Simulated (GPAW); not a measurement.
# BaO (Fm-3m) in GPAW: a series of runs, part 3 of 3

GPAW 26.7.0.

## (5) Equation of state, LDA

Input file run.py:

```python
from ase import Atoms
from ase.eos import EquationOfState
from ase.io import Trajectory
from ase.units import GPa
from gpaw import GPAW, PW

atoms = Atoms(['Ba', 'O'],
              cell=[[0.0, 2.75, 2.75],
                    [2.75, 0.0, 2.75],
                    [2.75, 2.75, 0.0]],
              scaled_positions=[[0.0, 0.0, 0.0],
                                [0.5, 0.5, 0.5]],
              pbc=True)

traj = Trajectory('eos.traj', 'w')
volumes, energies = [], []
for x in [0.94, 0.96, 0.98, 1.0, 1.02, 1.04, 1.06]:
    a = atoms.copy()
    a.set_cell(atoms.cell * x**(1 / 3), scale_atoms=True)
    calc = GPAW(mode=PW(800),
                xc='LDA',
                kpts={'size': (8, 8, 8), 'gamma': True},
                occupations={'name': 'fermi-dirac', 'width': 0.05},
                nbands=16,
                convergence={'density': 1e-05, 'energy': 1e-05},
                maxiter=150,
                txt=f'eos-{x:.2f}.txt')
    a.calc = calc
    energies.append(a.get_potential_energy(force_consistent=True))
    volumes.append(a.get_volume())
    p = -a.get_stress()[:3].mean() / GPa
    calc.write(f'eos-{x:.2f}.gpw')
    traj.write(a)
    print(f'{x:.2f} {volumes[-1]:10.4f} A^3 {energies[-1]:14.6f} eV {p:9.3f} GPa', flush=True)

v0, e0, B = EquationOfState(volumes, energies, eos='birchmurnaghan').fit()
print(f'V0 = {v0:.4f} A^3, E0 = {e0:.6f} eV, B0 = {B / GPa:.2f} GPa')
```

Potentials or basis: the program's PAW data sets (release 1.2.1) made for this functional, pw.

Started as:

```bash
$ OMP_NUM_THREADS=1 python run.py
```

The log of the run:

```text
__  _  _
 | _ |_)|_||  |
 |__||  | ||/\| - 26.7.0

Input parameters:
  mode=PW(ecut=800.0),
  convergence={'density': 1e-05, 'energy': 1e-05},
  kpts=MonkhorstPack(size=(8, 8, 8), gamma=True),
  maxiter=150,
  nbands=16,
  occupations=Occupations(name='fermi-dirac', width=0.05),
  xc=XC(name='LDA')

Diagonalizing LCAO Hamiltonian
Converting LCAO to pw mode

               O

       Ba

Atoms  # Å, Bohr magnetons
|   | symbol |        x |        y |        z |    initial magnetic moments |
|---|--------|----------|----------|----------|-----------------------------|
| 0 |     Ba | 0.000000 | 0.000000 | 0.000000 | ( 0.0000,  0.0000,  0.0000) |
| 1 |      O | 2.693862 | 2.693862 | 2.693862 | ( 0.0000,  0.0000,  0.0000) |

Unit cell  # Å
| periodic |        x |        y |        z |  lengths |    angles |
|----------|----------|----------|----------|----------|-----------|
|      yes | 0.000000 | 2.693862 | 2.693862 | 3.809696 | 60.000000 |
|      yes | 2.693862 | 0.000000 | 2.693862 | 3.809696 | 60.000000 |
|      yes | 2.693862 | 2.693862 | 0.000000 | 3.809696 | 60.000000 |

Number of symmetries: 48
Symmetry operations  # r_c * U_cc + t_c -> r_c
|    | kind |            matrix            |
|----|------|------------------------------|
|  0 |  σ   |  1, 0, 0,  1, 0,-1,  1,-1, 0 |
|  1 |  C2  |  1, 0, 0,  1,-1, 0,  1, 0,-1 |
|  2 |  E   |  1, 0, 0,  0, 1, 0,  0, 0, 1 |
|  3 |  σ   |  1, 0, 0,  0, 0, 1,  0, 1, 0 |
|  4 |  C4  |  1, 0,-1,  1, 0, 0,  1,-1, 0 |
|  5 |  S6  |  1, 0,-1,  1,-1, 0,  1, 0, 0 |
|  6 |  σ   |  1, 0,-1,  0, 1,-1,  0, 0,-1 |
|  7 |  C3  |  1, 0,-1,  0, 0,-1,  0, 1,-1 |
|  8 |  S6  |  1,-1, 0,  1, 0, 0,  1, 0,-1 |
|  9 |  C4  |  1,-1, 0,  1, 0,-1,  1, 0, 0 |
| 10 |  C3  |  1,-1, 0,  0,-1, 1,  0,-1, 0 |
| 11 |  σ   |  1,-1, 0,  0,-1, 0,  0,-1, 1 |
| 12 |  σ   |  0, 1, 0,  1, 0, 0,  0, 0, 1 |
| 13 |  C4  |  0, 1, 0,  0, 1,-1, -1, 1, 0 |
| 14 |  C3  |  0, 1, 0,  0, 0, 1,  1, 0, 0 |
| 15 |  S6  |  0, 1, 0, -1, 1, 0,  0, 1,-1 |
| 16 |  C2  |  0, 1,-1,  1, 0,-1,  0, 0,-1 |
| 17 |  σ   |  0, 1,-1,  0, 1, 0, -1, 1, 0 |
| 18 |  S4  |  0, 1,-1,  0, 0,-1,  1, 0,-1 |
| 19 |  C4  |  0, 1,-1, -1, 1, 0,  0, 1, 0 |
| 20 |  C3  |  0, 0, 1,  1, 0, 0,  0, 1, 0 |
| 21 |  σ   |  0, 0, 1,  0, 1, 0,  1, 0, 0 |
| 22 |  S6  |  0, 0, 1,  0,-1, 1, -1, 0, 1 |
| 23 |  C4  |  0, 0, 1, -1, 0, 1,  0,-1, 1 |
| 24 |  S4  |  0, 0,-1,  1, 0,-1,  0, 1,-1 |
| 25 |  C3  |  0, 0,-1,  0, 1,-1,  1, 0,-1 |
| 26 |  C2  |  0, 0,-1,  0,-1, 0, -1, 0, 0 |
| 27 |  S6  |  0, 0,-1, -1, 0, 0,  0,-1, 0 |
| 28 |  S4  |  0,-1, 1,  1,-1, 0,  0,-1, 0 |
| 29 |  C4  |  0,-1, 1,  0, 0, 1, -1, 0, 1 |
| 30 |  C2  |  0,-1, 1,  0,-1, 0,  1,-1, 0 |
| 31 |  σ   |  0,-1, 1, -1, 0, 1,  0, 0, 1 |
| 32 |  C3  |  0,-1, 0,  1,-1, 0,  0,-1, 1 |
| 33 |  S6  |  0,-1, 0,  0, 0,-1, -1, 0, 0 |
| 34 |  S4  |  0,-1, 0,  0,-1, 1,  1,-1, 0 |
| 35 |  C2  |  0,-1, 0, -1, 0, 0,  0, 0,-1 |
| 36 |  C2  | -1, 1, 0,  0, 1, 0,  0, 1,-1 |
| 37 |  S6  | -1, 1, 0,  0, 1,-1,  0, 1, 0 |
| 38 |  S4  | -1, 1, 0, -1, 0, 1, -1, 0, 0 |
| 39 |  C3  | -1, 1, 0, -1, 0, 0, -1, 0, 1 |
| 40 |  S6  | -1, 0, 1,  0, 0, 1,  0,-1, 1 |
| 41 |  C2  | -1, 0, 1,  0,-1, 1,  0, 0, 1 |
| 42 |  C3  | -1, 0, 1, -1, 1, 0, -1, 0, 0 |
| 43 |  S4  | -1, 0, 1, -1, 0, 0, -1, 1, 0 |
| 44 |  C2  | -1, 0, 0,  0, 0,-1,  0,-1, 0 |
| 45 |  i   | -1, 0, 0,  0,-1, 0,  0, 0,-1 |
| 46 |  σ   | -1, 0, 0, -1, 1, 0, -1, 0, 1 |
| 47 |  C2  | -1, 0, 0, -1, 0, 1, -1, 1, 0 |

BZ-sampling:
  Number of BZ points: 512
  Number of IBZ points: 29

  Monkhorst-Pack size: [8, 8, 8]
  Monkhorst-Pack shift: [0.0625, 0.0625, 0.0625]

K-points  # in reciprocal-cell coordinates
|     |                                coordinates |     weight |
|-----|--------------------------------------------|------------|
|   0 | (  0.00000000,   0.00000000,   0.00000000) | 0.00195312 |
|   1 | (  0.12500000,   0.12500000,   0.00000000) | 0.01171875 |
|   2 | (  0.12500000,   0.12500000,   0.12500000) | 0.01562500 |
|   3 | (  0.25000000,   0.12500000,   0.12500000) | 0.02343750 |
|   4 | (  0.25000000,   0.25000000,   0.00000000) | 0.01171875 |
|   5 | (  0.25000000,   0.25000000,   0.12500000) | 0.04687500 |
|   6 | (  0.25000000,   0.25000000,   0.25000000) | 0.01562500 |
|   7 | (  0.37500000,   0.25000000,  -0.37500000) | 0.04687500 |
|   8 | (  0.37500000,   0.25000000,   0.12500000) | 0.04687500 |
|   9 | (  0.37500000,   0.25000000,   0.25000000) | 0.04687500 |
| ... |                                            |            |
|  28 | (  0.50000000,   0.50000000,   0.50000000) | 0.00781250 |

Plane wave coefficients: 2044
Cutoff: 800.0 eV

Spin-components: 1 (collinear spins)
Bands:           16
Projectors:      11
Spin-degeneracy: 2
Datatype:        complex128

Parallelization:
  kpt:    1
  domain: 1
  band:   1

Density:
  Valence electrons: 16.0
  Components: 1
  Grid points: [25 25 25]
  Charge: 0.0  # |e|

Potential:
  Grid points: [25 25 25]

species:
  Ba:
    name:    Barium
    Z:       56.0
    valence: 10
    core:    46
    charge:  0.0  # [|e|]
    compensation charges:
      type: gauss
      rc: 0.37  # [Å]
      lmax: 2
    cutoffs:
      filter: 2.06  # [Å]
      core: 2.33  # [Å]
    projectors
    | kind |    occ | energy [eV] | rcut [Å] |
    |------|--------|-------------|----------|
    |   5s |  2.000 |     -33.774 |    1.164 |
    |   6s |  2.000 |      -3.346 |    1.164 |
    |   5p |  6.000 |     -18.813 |    1.164 |
    |    p |        |       0.000 |    1.164 |
    |    d |        |       0.000 |    1.164 |
    |    d |        |      27.211 |    1.164 |

    Using partial waves for Ba as LCAO basis

  O:
    name:    Oxygen
    Z:       8.0
    valence: 6
    core:    2
    charge:  0.0  # [|e|]
    compensation charges:
      type: gauss
      rc: 0.21  # [Å]
      lmax: 2
    cutoffs:
      filter: 1.17  # [Å]
      core: 0.83  # [Å]
    projectors
    | kind |    occ | energy [eV] | rcut [Å] |
    |------|--------|-------------|----------|
    |   2s |  2.000 |     -23.752 |    0.688 |
    |   2p |  4.000 |      -9.195 |    0.598 |
    |    s |        |       3.459 |    0.688 |
    |    p |        |      18.016 |    0.598 |
    |    d |        |       0.000 |    0.619 |

    Using partial waves for O as LCAO basis

Reference energy: -223135.681621  # eV

eigensolver:
  PPCG
  Converge bands: occupied
  niter=2

density mixing:
  MSR1-Mixer
  Pratt-step length: 0.05
  Maximum mixing coefficient: 0.75
  Old densities: 10
  SVD Regularization: 0.005
  Good broyden scale: 1.0
  Trust region scale: 1.0
  Backstep threshold: 4.0
  History deletion threshold: 6.0
  Fourier metric: weight=20.0, sigma=0.015

occupation numbers:
  Fermi-Dirac:
    width: 0.0500  # eV

poisson solver:
  ecut: 6400.0  # eV

xc functional:
  name: None

convergence criteria:
- Maximum integral of absolute [dens]ity change: 1e-05 electrons / valence electron
- Maximum [total energy] change in last 3 cyles: 1e-05 eV / valence electron
- Maximum integral of absolute [eigenst]ate change: 4e-08 eV^2 / valence electron
maximum number of iterations: 150

SCF iterations
|iter     | |      energy | eigst |  dens |
|---------|-|-------------|-------|-------|
|iter:   1| |  -15.218635 | +0.52 |       |
|iter:   2| |  -14.653199 | -1.92 | -0.90 |
|iter:   3| |  -13.404677 | -1.23 | -0.96 |
|iter:   4| |  -13.356259 | -2.38 | -1.41 |
|iter:   5| |  -13.341424 | -3.31 | -1.65 |
|iter:   6| |  -13.340399 | -4.33 | -2.46 |
|iter:   7| |  -13.340384 | -5.10 | -2.89 |
|iter:   8| |  -13.340375c| -6.38 | -3.47 |
|iter:   9| |  -13.340375c| -7.51c| -4.25 |
|iter:  10| |  -13.340375c| -8.48c| -5.05c|

Converged in 10 steps
Energy contributions relative to reference atoms: (reference = -223135.681621)

Energy contributions:
  Kinetic:          18.920681
  Coulomb:         -15.517457
  Zero:              0.167353
  External:          0.000000
  Xc:              -16.910952
  Entropy:          -0.000000
  Spinorbit:         0.000000
  ----------------------------
  Free energy:     -13.340375
  Extrapolated:    -13.340375

dipole moment: (-32.524469, -32.524469, -32.524469)  # |e|*Ang

Fermi level: 8.584
Eigenvalues  # (at kpt = [0.000, 0.000, 0.000])
| band index |      eig [eV] | occ [0-2] |
|------------|---------------|-----------|
|          0 |       -18.060 |     2.000 |
|          1 |        -7.139 |     2.000 |
|          2 |        -2.349 |     2.000 |
|          3 |        -2.349 |     2.000 |
|          4 |        -2.349 |     2.000 |
|          5 |         7.175 |     2.000 |
[... 8 lines left out ...]
|         14 |        17.211 |     0.000 |
|         15 |        26.812 |     0.000 |

Gap: 1.526 eV
Transition (v -> c):
  (s=0, k=24, n=7, [0.50, 0.50, 0.00]) -> (s=0, k=24, n=8, [0.50, 0.50, 0.00])
No difference between direct/indirect transitions

Stress tensor  # eV/Ang^3
|         x |         y |         z |
|-----------|-----------|-----------|
| -0.024502 |  0.000000 |  0.000000 |
|  0.000000 | -0.024502 |  0.000000 |
|  0.000000 |  0.000000 | -0.024502 |

# Writing to eos-0.94.gpw (mode='')
```

What came out:

| Property | Result |
| --- | --- |
| Equilibrium volume | 20.40 Å³/atom |
| Bulk modulus | 85 GPa |
| Pressure derivative of the bulk modulus | 4.7 |

Energy against volume, from the lowest point:
| volume (Å³/atom) | energy (meV/atom) |
| --- | --- |
| 19.549 | 10.26 |
| 19.965 | 2.58 |
| 20.381 | 0.00 |
| 20.797 | 1.92 |
| 21.213 | 7.91 |
| 21.629 | 17.45 |
| 22.045 | 30.21 |

The run has no spin-orbit coupling, so splittings on Ba are missing. Zero-point motion and thermal expansion aren't in these numbers.

## (6) Summary

```tsv
task	level	potentials or basis	k mesh	cutoff (eV)	smearing	response ecut	response k mesh	response bands	kernels	coarser k mesh	gap on the mesh (eV)
dielectric tensor	PBE	GPAW PAW data sets (gpaw-data 1.2.1), pw	7 × 7 × 7	600	fermi-dirac 0.001 eV	80 eV	21 × 21 × 21	28	["RPA", "LR0.3", "Bootstrap"]	15 × 15 × 15	2.06
single point	TB-mBJ	GPAW PAW data sets for LDA (gpaw-data 1.2.1), pw	8 × 8 × 8	800	fermi-dirac 0.05 eV	-	-	-	-	-	3.27
band structure	LDA	the program's PAW data sets (release 1.2.1) made for this functional, pw	8 × 8 × 8	800	fermi-dirac 0.05 eV	-	-	-	-	-	1.79
equation of state	LDA	the program's PAW data sets (release 1.2.1) made for this functional, pw	8 × 8 × 8	800	fermi-dirac 0.05 eV	-	-	-	-	-	-
```

Alike in all rows: no spin polarisation; cell as given.

Caveats: spin-orbit coupling is left out, which moves the levels of the heavy elements (some runs); the long-wavelength limit can be off by a per cent or two (some runs); an odd mesh through Γ misses points on the zone boundary, where band edges often lie (some runs); a model potential gives levels but no total energy (some runs); the PAW data sets were made with another functional, which shifts forces and pressure a little (some runs).

Total energies depend on the potentials used, so only differences within one code and one set of settings carry meaning.
